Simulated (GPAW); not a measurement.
# HfRu: relaxation of the atoms with PBE+D3(BJ)

HfRu:

```
CELL_PARAMETERS angstrom
3.33305 -0.24053 -0.04980
-0.24053 2.89940 0.07936
-0.04980 0.07936 3.08062
ATOMIC_POSITIONS crystal
Hf 0.96311 0.03773 0.09387
Ru 0.53689 0.46227 0.40613
```

The cell isn't the ideal one: all atoms moved at random, sigma 0.25 Å a component, cell strained at random, sigma 0.1.

```yaml
Program: GPAW 26.7.0
Task: relaxation of the atoms
Functional: PBE
Dispersion: D3(BJ)
Potentials_or_basis: GPAW PAW data sets (gpaw-data 1.2.1)
Cutoff: 600 eV
Basis: pw
k_mesh: 7 × 8 × 7
Occupations: fermi-dirac, width 0.05 eV
Spin: no spin polarisation
Maxiter: 150
Optimizer: LBFGS
Fmax: 0.02 eV/Å
Max_steps: 100
```

* Energy gained by relaxing: 1144.0 meV/atom
* Ionic steps: 9
* Largest force after relaxing: 0.017 eV/Å
* Band gap on the k mesh: none (metal or under the smearing width)
* Dispersion energy per atom: -0.629 eV

Forces in eV/Å, atoms in the order of the input:
```
Hf   0.011  0.007 -0.011
Ru  -0.011 -0.007  0.011
```

Step by step:
```
step  energy change (eV)  largest force (eV/Å)
   1              0.0000                7.2521
   2             -1.2051                4.6003
   3             -2.2003                1.0677
   4             -2.2493                0.7580
   5             -2.2689                0.5729
   6             -2.2858                0.2295
   7             -2.2874                0.1207
   8             -2.2879                0.0522
   9             -2.2879                0.0173
```

Final structure:
```cif
data_structure
_symmetry_space_group_name_H-M 'P 1'
_symmetry_Int_Tables_number 1
_cell_length_a 3.3421
_cell_length_b 2.9104
_cell_length_c 3.0820
_cell_angle_alpha 86.891
_cell_angle_beta 91.883
_cell_angle_gamma 98.889
_cell_volume 29.57
loop_
_atom_site_label
_atom_site_type_symbol
_atom_site_fract_x
_atom_site_fract_y
_atom_site_fract_z
_atom_site_occupancy
Hf1 Hf 0.99988 0.99994 0.00015 1
Ru1 Ru 0.50013 0.50005 0.49985 1
```

Levels at points of the mesh, in eV from the Fermi level:
| k point | band 11 | band 12 | band 13 | band 14 | band 15 | band 16 | band 17 | band 18 |
| --- | --- | --- | --- | --- | --- | --- | --- | --- |
| (0.00, 0.00, 0.00) | -5.45 | -2.96 | -2.09 | -0.65 | 1.88 | 3.54 | 5.59 | 6.70 |
| (0.00, 0.50, 0.00) | -3.56 | -2.06 | -1.84 | -1.13 | -1.09 | 0.94 | 1.45 | 3.07 |

It took 12 min on 1 thread of Arm Neoverse V1, with other jobs on the host, peak memory 0.27 GiB.

Caveat: the real-space grid changes only in steps as the cell moves. Spin-orbit coupling is left out, which matters for the levels of Hf.
